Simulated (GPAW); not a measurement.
Crystal: Te2Mo.

```
Te Mo
1.0
     3.51820    0.00000    0.00000
    -1.75910    3.04685    0.00000
     0.00000    0.00000   13.97360
Te Mo
4 2
Direct
  0.66667 0.33333 0.37900
  0.33333 0.66667 0.87900
  0.66667 0.33333 0.12100
  0.33333 0.66667 0.62100
  0.66667 0.33333 0.75000
  0.33333 0.66667 0.25000
```

* Program: GPAW 26.7.0
* Task: relaxation of cell and atoms
* Functional: SCAN
* Dispersion: D3(BJ)
* Potentials or basis: GPAW PAW data sets (gpaw-data 1.2.1)
* Cutoff: 600 eV
* Basis: pw
* k mesh: 5 × 5 × 2
* Occupations: fermi-dirac, width 0.05 eV
* Spin: no spin polarisation

At the start: pressure -1.6 GPa; volume 24.96 Å³/atom.

Problem. How do energy, volume and symmetry change on relaxing?

Solution. Over 5 steps the energy falls by 2.8 meV/atom and the volume is 24.72 Å³/atom (-1.0 %); space group P6_3/mmc (No. 194, to 0.05 Å).

Step by step:
```csv
step,energy change (eV),largest force (eV/Å),pressure (GPa),volume (Å³)
1,0.0000,0.3064,-1.62,149.79
2,-0.0069,0.2186,-1.19,149.52
3,-0.0141,0.0126,-0.06,148.81
4,-0.0144,0.0084,-0.06,148.79
5,-0.0167,0.0267,0.14,148.33
```

Final structure:
```xyz
6
Lattice="3.4961 0.0000 0.0000 -1.7481 3.0277 0.0000 0.0000 0.0000 14.0128" Properties=species:S:1:pos:R:3 pbc="T T T"
Te    1.7481    1.0092    5.2948
Te    0.0000    2.0185   12.3012
Te    1.7481    1.0092    1.7116
Te    0.0000    2.0185    8.7180
Mo    1.7481    1.0092   10.5096
Mo    0.0000    2.0185    3.5032
```

Caveat: the k mesh is coarse; the real-space grid changes only in steps as the cell moves; the PAW data sets were made with another functional, which shifts forces and pressure a little.

Run time: the SCAN+D3(BJ) cell relaxation behind this (6 atoms in its input) took 5.4 min (wall time) on one thread of Intel Xeon 6975P-C (Granite Rapids). The host was shared, so the time is rough.
